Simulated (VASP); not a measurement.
Input of a VASP 6.6.1 run:

The input INCAR:

```
  ALGO = Normal
  EDIFF = 1E-6
  ENCUT = 520
  GGA = PE
  ISIF = 2
  ISMEAR = -1
  LASPH = T
  LCHARG = F
  LREAL = F
  LWAVE = F
  NBANDS = 28
  NELM = 100
  PREC = Accurate
  SIGMA = 0.05
```

File KPOINTS:

```
k-points
0
Gamma
  4 4 3
```

Contents of POSCAR:

```
PbO
1.0
    3.9900000000      0.0000000000      0.0000000000
    0.0000000000      3.9900000000      0.0000000000
    2.9925000000      0.0000000000      5.0100000000
Pb O
2 2
Direct
   -0.1800000000      0.5000000000      0.2400000000
   -0.0700000000      0.0000000000      0.7600000000
    0.0000000000      0.0000000000      0.0000000000
    0.5000000000      0.5000000000      0.0000000000
```

Potentials or basis: VASP PAW PBE potentials, release 64 (Pb_d, O).

The run is started by

```console
$ cat potpaw_PBE.64/Pb_d/POTCAR potpaw_PBE.64/O/POTCAR > POTCAR
$ mpirun -np 1 vasp_std > vasp.out
```

(1) Estimate the pressure.

(2) Predict the band gap on the k mesh.

## Answers

(1) 34.1 GPa.

(2) 1.23 eV, indirect (least direct gap 2.26 eV).

Caveat: the k mesh is coarse (spacing up to 0.46 Å⁻¹), so the values aren't converged; the pressure on the cell as given is tens of GPa; spin-orbit coupling is left out, which as a rule narrows the gap of such compounds by several tenths of an eV; an odd mesh through Γ misses points on the zone boundary, where band edges often lie; forces of over 1 eV/Å show positions far from the minimum, so gaps and moduli don't describe the material at rest.

Run time: the PBE single point behind this (4 atoms in its input) took 65 s of wall time on one MPI rank of Intel Xeon Platinum 8259CL (Skylake/Cascade Lake). The host was shared with other jobs, which can slow a run.
